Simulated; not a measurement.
# Cu3Pt (Pm-3m): bands and what follows from them

Aim: the bands of Cu3Pt (Pm-3m) near the Fermi level, with what follows from them: the Fermi surface and transport coefficients.

Computed with an electronic-structure code (DFT PBE, scalar-relativistic, plane waves, PAW, unless a step's input says otherwise).

6 further runs of the same task are left out: 6 set aside as unsound or not needed.

### Step 1. The structure to begin with

It takes space group Pm-3m (No. 221, cubic). Conventional cell: a = 3.710 Å, b = 3.710 Å, c = 3.710 Å, α = 90.00°, β = 90.00°, γ = 90.00°. Cu (site symmetry 4/mmm) is surrounded by 8 Cu at 2.62 Å and 4 Pt at 2.62 Å. Pt (site symmetry m-3m) has 12 Cu at 2.62 Å in its first shell of neighbours.

Coordinates:

```
CELL_PARAMETERS angstrom
3.71000 0.00000 0.00000
0.00000 3.71000 0.00000
0.00000 0.00000 3.71000
ATOMIC_POSITIONS crystal
Cu 0.00000 0.50000 0.50000
Cu 0.50000 0.00000 0.50000
Cu 0.50000 0.50000 0.00000
Pt 0.00000 0.00000 0.00000
```

The cell is the deposited one, not relaxed. At PBE, an earlier run found 2.40 GPa for this cell of 12.766 Å³/atom (10×10×10 mesh), metallic.

### Step 2. Bands on a fine mesh, Fermi surface

Contents of input.yaml:

```yaml
crystal:
  lattice:
    - [3.7099997336, 0.0, 0.0]
    - [0.0, 3.7099997336, 0.0]
    - [0.0, 0.0, 3.7099997336]
  atoms:
    - { symbol: Cu, position: [0.0, 0.5, 0.5] }
    - { symbol: Cu, position: [0.5, 0.0, 0.5] }
    - { symbol: Cu, position: [0.5, 0.5, 0.0] }
    - { symbol: Pt, position: [0.0, 0.0, 0.0] }
basis:
  ecutwfc: 420
  ecutrho_ratio: 4
kpoints:
  mp_grid: { grid: [10, 10, 10] }
hamiltonian:
  xc: pbe
scf:
  occupations: { method: gaussian, width: 0.05 }
output:
  forces: true
  stress: true
  eigenvalues: true
  eigenstates:
    nscf_kmesh: { grid: [12, 12, 12] }
    de_dk: true
    e_range: [-2.5, 2.5]
  write_density: true
  write_potential: true
  elf: true
  volumetric_format: npy
```

Launch:

```console
dft run input.yaml --threads 4 --pin off --max-ram 9216MiB --backend cpu --events-out ev --progress --plain --runs-dir out
```

The program printed (excerpt; [...] marks lines left out):

```text
Warning: RAYON_NUM_THREADS=4 ignored (pool sized by the plan → 4); use --threads N
[...]
Pseudopotentials: kind: paw
Pseudopotential: Cu, paw, valence charge 19, recommended cutoff 420 eV (normal), Cu.paw
Pseudopotential: Pt, paw, valence charge 18, recommended cutoff 420 eV (normal), Pt.paw
Functional definition: PBE
[...]
Crystal: 4 atoms, lattice volume = 51.065 Å³
Basis set: ecut = 420 eV, 1021 PW (Γ), exchange–correlation on 50×50×50 points (8 copies of the dense FFT grid, shifted against one another)
Bands: 45, of which v1, the nominal top of the filled ones, is band 38 counted from 1 (37 counted from 0)
Symmetry: 48 space group operations
Space group: Pm-3m (ITA 221), of the structure as read, at distance tolerance 3.7e-5 Å
k-points: 56 of 1000
[...]
SCF iter   1: F=—  HF=-32399.081324 eV  |F-HF|=—  |Δ(HF+E_count)|=         —  Δρ=2.35e-3  dr2=1.32e-3  ethr=1.77e-3  ⟨swp⟩=6.1  Hψ=8338  notcnv=0  defer=10
[...]
SCF iter  11: F=-32399.082433 eV  HF=-32399.082433 eV  |F-HF|=7.28e-12  |Δ(HF+E_count)|=  2.18e-11  Δρ=5.63e-8  dr2=1.71e-12  ethr=1.00e-12  ⟨swp⟩=4.2  Hψ=8899  notcnv=0
[...]
NSCF: frozen V_eff on 84 k-points
SCF converged after 11 iterations
Free energy (F): -32399.082433 eV
[...]
E sigma→0 (E₀):  -32399.081187 eV
Entropy (-TS):   -0.002493 eV (-0.623 meV/atom)
Fermi energy:    18.102596 eV
[...]
--- Forces (eV/Å), atoms counted from 1 ---
  atom   1  Cu     0.00000000     0.00000000    -0.00000000
  atom   2  Cu     0.00000000    -0.00000000    -0.00000000
  atom   3  Cu     0.00000000    -0.00000000     0.00000000
  atom   4  Pt    -0.00000000    -0.00000000    -0.00000000
[...]
--- Stress (GPa, compression-positive) ---
        2.398473       0.000000       0.000000
       -0.000000       2.398473       0.000000
        0.000000       0.000000       2.398473
  P = ⅓ Tr σ = 2.3985 GPa (23.985 kbar)
--- Band table (eV; the first three rows and the last of 56) ---
[...]
--- Fermi surface from the table of eigenstates, both spin states counted (twice the sheets' area in a run without spin) ---
  How far the three rows differ hints at the mesh's error and does not bound it.
  reading                E - E_F (eV)   area (Å⁻²)  resistivity times mean free path along x, y, z (Ω·m²), under one mean free path over the surface
  by tetrahedra                0.0180       35.125  8.7035e-16  8.7035e-16  8.7035e-16
  by the states' slopes  not read: the table lacks a row of a band that the level cuts (widen output.eigenstates.e_range, raise output.eigenstates.top_band)
  on every second point        0.0696       30.322  1.0082e-15  1.0082e-15  1.0082e-15
```

Run time: 6.1 s. Hardware: 4 threads of Arm Neoverse V1, shared host; peak memory 0.45 GiB.

Read off: volume 12.766 Å³/atom, pressure 2.40 GPa, no gap.

Bands that cross the Fermi level on the 12×12×12 mesh (edges cut at 2.5 eV from it):

| spin | band | lowest (eV) | highest (eV) |
| --- | --- | --- | --- |
| both | 38 | -0.74 | 2.19 |
| both | 39 | -0.35 | 2.46 |
| both | 40 | -0.35 | 2.47 |

Density in a lattice plane of the grid's cell (edges 3.71 and 3.71 Å, at 0.000 of the third edge), which holds Cu and Pt.

Values in e/Å³, 12 rows by 12 columns:
```
 9.87  7.81  3.67  0.99  0.34  0.19  0.15  0.19  0.34  0.99  3.67  7.81
 4.97  3.67  1.59  0.58  0.30  0.24  0.24  0.24  0.30  0.58  1.59  3.67
 1.28  0.99  0.58  0.38  0.35  0.45  0.55  0.45  0.35  0.38  0.58  0.99
 0.37  0.34  0.30  0.35  0.79  2.52  4.20  2.52  0.79  0.35  0.30  0.34
 0.17  0.19  0.24  0.45  2.52 13.18 26.65 13.18  2.52  0.45  0.24  0.19
 0.10  0.15  0.24  0.55  4.20 26.65 58.06 26.65  4.20  0.55  0.24  0.15
 0.17  0.19  0.24  0.45  2.52 13.18 26.65 13.18  2.52  0.45  0.24  0.19
 0.37  0.34  0.30  0.35  0.79  2.52  4.20  2.52  0.79  0.35  0.30  0.34
 1.28  0.99  0.58  0.38  0.35  0.45  0.55  0.45  0.35  0.38  0.58  0.99
 4.97  3.67  1.59  0.58  0.30  0.24  0.24  0.24  0.30  0.58  1.59  3.67
 9.87  7.81  3.67  0.99  0.34  0.19  0.15  0.19  0.34  0.99  3.67  7.81
11.98  9.87  4.97  1.28  0.37  0.17  0.10  0.17  0.37  1.28  4.97  9.87
```
Columns run along the first of these edges and rows up along the second, over one cell in 12 and 12 even steps from the bottom left corner. Atoms in the plane (fractional): Cu at (0.50, 0.50), Pt at (0.00, 0.00).

ELF in the same plane.

Ten even steps from ' ' (0.15) to '@' (0.90):
```
####****++==::......          ......::==++****##
##******++--::........      ........::--++******
****++++--::::......          ......::::--++++**
++====--::::......              ......::::--====
----::::::......                  ......::::::--
..............                      ............
..........          ....::....          ........
........          ..--==++==--..          ......
                ..::++%%%%%%++::..              
                ..--**@@@@@@**--..              
                ..::++%%%%%%++::..              
........          ..--==++==--..          ......
..........          ....::....          ........
..............                      ............
----::::::......                  ......::::::--
++====--::::......              ......::::--====
****++++--::::......          ......::::--++++**
##******++--::........      ........::--++******
####****++==::......          ......::==++****##
****##****==--::....          ....::--==****##**
```
Columns run along the first of these edges and rows up along the second, over one cell in 24 and 20 even steps from the bottom left corner. Atoms in the plane (fractional): Cu at (0.50, 0.50), Pt at (0.00, 0.00).

Both are smooth fields of the valence electrons: close to the nuclei they are not physical.

### Step 3. States of the whole zone by energy, transport at constant relaxation time

input.yaml, as its differences from that of step 2:

```diff
@@ -23,9 +23,2 @@
   eigenvalues: true
-  eigenstates:
-    nscf_kmesh: { grid: [12, 12, 12] }
-    de_dk: true
-    e_range: [-2.5, 2.5]
-  write_density: true
-  write_potential: true
-  elf: true
-  volumetric_format: npy
+  states_by_energy: { minimum_broadening: 0.05 }
```

Launch:

```console
dft run input.yaml --threads 4 --pin off --max-ram 9216MiB --backend cpu --events-out ev --progress --plain --runs-dir out
```

The program printed (excerpt; [...] marks lines left out):

```text
Warning: RAYON_NUM_THREADS=4 ignored (pool sized by the plan → 4); use --threads N
[...]
[... 4 set-up lines as earlier in the session ...]
[...]
Crystal: 4 atoms, lattice volume = 51.065 Å³
Basis set: ecut = 420 eV, 1021 PW (Γ), exchange–correlation on 50×50×50 points (8 copies of the dense FFT grid, shifted against one another)
Bands: 45, of which v1, the nominal top of the filled ones, is band 38 counted from 1 (37 counted from 0)
[... 2 set-up lines as earlier in the session ...]
k-points: 56 of 1000
[...]
SCF iter   1: F=—  HF=-32399.081324 eV  |F-HF|=—  |Δ(HF+E_count)|=         —  Δρ=2.35e-3  dr2=1.32e-3  ethr=1.77e-3  ⟨swp⟩=6.1  Hψ=8338  notcnv=0  defer=10
[...]
SCF iter   6: F=-32399.082433 eV  HF=-32399.082433 eV  |F-HF|=1.43e-8  |Δ(HF+E_count)|=   4.39e-8  Δρ=1.17e-5  dr2=6.45e-8  ethr=1.33e-10  ⟨swp⟩=6.6  Hψ=11229  notcnv=0
[...]
NSCF: frozen V_eff on 8 k-points
SCF converged after 6 iterations
Free energy (F): -32399.082433 eV
[...]
E sigma→0 (E₀):  -32399.081187 eV
Entropy (-TS):   -0.002493 eV (-0.623 meV/atom)
Fermi energy:    18.102580 eV
[...]
--- Forces (eV/Å), atoms counted from 1 ---
  atom   1  Cu     0.00000000     0.00000000     0.00000000
  atom   2  Cu     0.00000000    -0.00000000     0.00000000
  atom   3  Cu     0.00000000     0.00000000     0.00000000
  atom   4  Pt    -0.00000000     0.00000000    -0.00000000
[...]
--- Stress (GPa, compression-positive) ---
        2.398786       0.000000       0.000000
       -0.000000       2.398786       0.000000
        0.000000       0.000000       2.398786
  P = ⅓ Tr σ = 2.3988 GPa (23.988 kbar)
--- Band table (eV; the first three rows and the last of 56) ---
[...]
```

Wall time 2.3 min (4 threads of Arm Neoverse V1, shared host); peak memory 0.99 GiB.

In short: volume 12.766 Å³/atom, pressure 2.40 GPa, metallic.

A script then sums the file of states by energy over Fermi windows, for rigid-band transport at a constant relaxation time τ. Negative carriers are holes, and the chemical potential counts from the run's Fermi level:

| T (K) | electrons added (10¹⁹ cm⁻³) | chemical potential (eV) | σ/τ xx (10²⁰/Ω m s) | Seebeck xx (μV/K) | Lorenz xx (10⁻⁸ V²/K²) |
| --- | --- | --- | --- | --- | --- |
| 600 | 0 | 0.022 | 8.64 | 2 | 2.40 |
| 600 | 1 | 0.023 | 8.63 | 2 | 2.40 |
| 600 | -1 | 0.022 | 8.64 | 2 | 2.40 |
| 600 | 10 | 0.025 | 8.63 | 2 | 2.40 |
| 600 | -10 | 0.019 | 8.64 | 2 | 2.40 |
| 600 | 100 | 0.053 | 8.59 | 2 | 2.41 |
| 600 | -100 | -0.006 | 8.67 | 1 | 2.38 |
| 900 | 0 | 0.036 | 8.56 | 1 | 2.35 |
| 900 | 1 | 0.036 | 8.56 | 1 | 2.35 |
| 900 | -1 | 0.036 | 8.56 | 1 | 2.35 |
| 900 | 10 | 0.039 | 8.56 | 1 | 2.35 |
| 900 | -10 | 0.033 | 8.56 | 1 | 2.35 |
| 900 | 100 | 0.067 | 8.53 | 2 | 2.37 |
| 900 | -100 | 0.008 | 8.58 | 1 | 2.33 |

### Step 4. Outcome

| quantity | value |
| --- | --- |
| Fermi-surface area, spins summed | 35.13 Å⁻² |
| resistivity × mean free path, xx and zz | 0.87, 0.87 × 10⁻¹⁵ Ω m² |
| largest S²σ/τ along x | at 600 K with 100 × 10¹⁹ cm⁻³ electrons, S = 2 μV/K |

**Reading.** On the fine mesh the Fermi surface has sheets from 3 bands. Among the cases computed, S²σ/τ along x is largest at 600 K for electron doping of 100 × 10¹⁹ cm⁻³. That is the edge of the range tried, not a located peak. Spin–orbit coupling is left out, though the cell holds Pt; in elements this heavy it can shift levels and gaps by tenths of an eV.
